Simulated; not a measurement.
Theory: DFT PBE, scalar-relativistic, plane waves, PAW.

Structure of HfOs:

```
Hf Os
1.0
     3.26064    0.00000    0.00000
     0.00000    3.26064    0.00000
     0.00000    0.00000    3.26064
Hf Os
1 1
Direct
  0.00000 0.00000 0.00000
  0.50000 0.50000 0.50000
```

Cutoff 420 eV; k points 14×14×14 on the computed 2-atom cell (Γ-centred); Gaussian smearing, width 0.10 eV; no spin polarisation.

Levels along Γ–X–M–Γ–R–X | R–M, in eV from the Fermi level, sorted by energy at each point. Points in fractions of the primitive reciprocal vectors: Γ (0.000 0.000 0.000), X (0.000 0.500 0.000), M (0.500 0.500 0.000), R (0.500 0.500 0.500).
```
point k (1/Å, with 2π) band 18  band 19  band 20  band 21  band 22  band 23  band 24
    Γ             0.000    -5.12    -1.49    -1.49    -1.49     2.53     2.53     5.98
    -             0.138    -5.03    -1.51    -1.51    -1.45     2.38     2.58     5.33
    -             0.275    -4.80    -1.55    -1.55    -1.35     1.95     2.68     4.31
    -             0.413    -4.46    -1.60    -1.60    -1.19     1.34     2.71     3.35
    -             0.551    -4.14    -1.64    -1.64    -0.99     0.64     2.38     2.54
    -             0.688    -3.90    -1.66    -1.66    -0.79    -0.05     1.77     1.92
    -             0.826    -3.54    -1.67    -1.67    -0.64    -0.60     1.27     1.53
    X             0.964    -3.37    -1.67    -1.67    -0.83    -0.58     1.09     1.40
    -             1.101    -3.36    -1.81    -1.77    -0.90    -0.47     0.92     1.66
    -             1.239    -3.23    -2.03    -1.82    -1.50     0.24     0.75     2.06
    -             1.376    -2.84    -2.37    -2.08    -1.47     0.67     1.04     2.38
    -             1.514    -2.70    -2.56    -2.17    -0.83     0.65     1.86     2.49
    -             1.652    -2.98    -2.92    -1.29    -0.08     0.65     2.25     2.59
    -             1.789    -3.15    -3.14    -0.30     0.57     0.67     1.64     3.11
    M             1.927    -3.22    -3.22     0.57     0.73     0.84     0.84     3.28
    -             2.122    -3.14    -3.02    -0.49    -0.27     1.24     1.71     2.98
    -             2.316    -2.93    -2.47    -1.70    -1.43     1.09     2.31     2.40
    -             2.511    -2.82    -2.60    -2.05    -1.69     0.92     1.98     2.52
    -             2.706    -3.78    -2.22    -1.96    -1.07     1.47     1.83     2.54
    -             2.900    -4.51    -1.86    -1.68    -1.07     1.99     2.53     2.91
    -             3.095    -4.96    -1.59    -1.53    -1.36     2.34     2.53     4.76
    Γ             3.290    -5.12    -1.49    -1.49    -1.49     2.53     2.53     5.98
    -             3.528    -4.91    -1.61    -1.61    -1.27     2.40     2.40     3.98
    -             3.766    -4.34    -1.98    -1.98    -1.17     2.13     2.27     2.27
    -             4.005    -3.56    -2.48    -2.48    -2.38     2.37     2.37     2.83
    -             4.243    -2.91    -2.91    -2.81    -2.81     2.10     2.10     3.69
    -             4.482    -3.13    -3.13    -2.27    -2.27     1.45     1.45     4.68
    -             4.720    -3.14    -2.25    -2.01    -2.01     0.89     0.89     5.13
    R             4.958    -3.10    -1.94    -1.94    -1.94     0.67     0.67     4.21
    -             5.153    -3.10    -2.20    -2.13    -1.72     0.72     0.88     4.85
    -             5.348    -3.09    -2.51    -2.51    -1.43     0.79     1.31     4.69
    -             5.542    -3.03    -2.88    -2.55    -1.34     0.83     1.65     3.41
    -             5.737    -3.14    -2.86    -2.35    -1.43     0.87     1.75     2.10
    -             5.932    -3.29    -2.55    -1.87    -1.57     0.86     0.91     1.64
    -             6.126    -3.36    -2.08    -1.65    -1.12    -0.22     0.96     1.47
    X             6.321    -3.37    -1.67    -1.67    -0.83    -0.58     1.09     1.40
    R             6.321    -3.10    -1.94    -1.94    -1.94     0.67     0.67     4.21
    -             6.459    -3.14    -2.31    -1.80    -1.80     0.67     0.79     4.54
    -             6.596    -3.21    -3.10    -1.44    -1.44     0.65     0.93     5.25
    -             6.734    -3.26    -3.26    -0.93    -0.93     0.64     0.94     4.56
    -             6.872    -3.27    -3.27    -0.36    -0.36     0.61     0.88     4.00
    -             7.009    -3.25    -3.25     0.21     0.21     0.59     0.81     3.60
    -             7.147    -3.23    -3.23     0.58     0.66     0.66     0.75     3.36
    M             7.284    -3.22    -3.22     0.57     0.73     0.84     0.84     3.28
```

Spin-orbit coupling is left out, which matters for the bands of heavy elements.

Cost: 1 run of about 0.96 core-minutes, on Intel Xeon Processor @ 2.50GHz (Skylake/Cascade Lake) (shared hosts).